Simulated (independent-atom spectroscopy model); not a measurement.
**Microprobe k-ratios of Ca₂ZnP₂H₄O₁₀**

Material: Ca₂ZnP₂H₄O₁₀, density 3.199 g/cm³ (from a DFT-relaxed cell). k-ratios are calculated against notional pure-element standards by Monte Carlo with 8000 tracks; absorption is included, secondary fluorescence is not, and H to Be give no line. Absorption of lines under 1 keV comes from tables that are poor there, so their k-ratios are uncertain by tens of per cent; lines near an edge of the matrix are ill-defined too.

Beam 15 keV at normal incidence, take-off angle 40°.

```
 line  mass share (%)  k-ratio  k / mass fraction  escaping fraction  mean depth (nm)
Ca Kα            21.6    0.197               0.91               0.94              490
Zn Kα            17.6    0.142               0.81               0.99              300
 P Kα            16.7    0.134               0.80               0.79              540
 O Kα            43.1    0.140               0.33               0.20              600
```

Run: 0.50 s of CPU time on 1 thread of Intel(R) Xeon(R) Processor @ 2.60GHz (shared host), peak memory 0.87 GiB. The time includes the standards where they had not yet been cached.
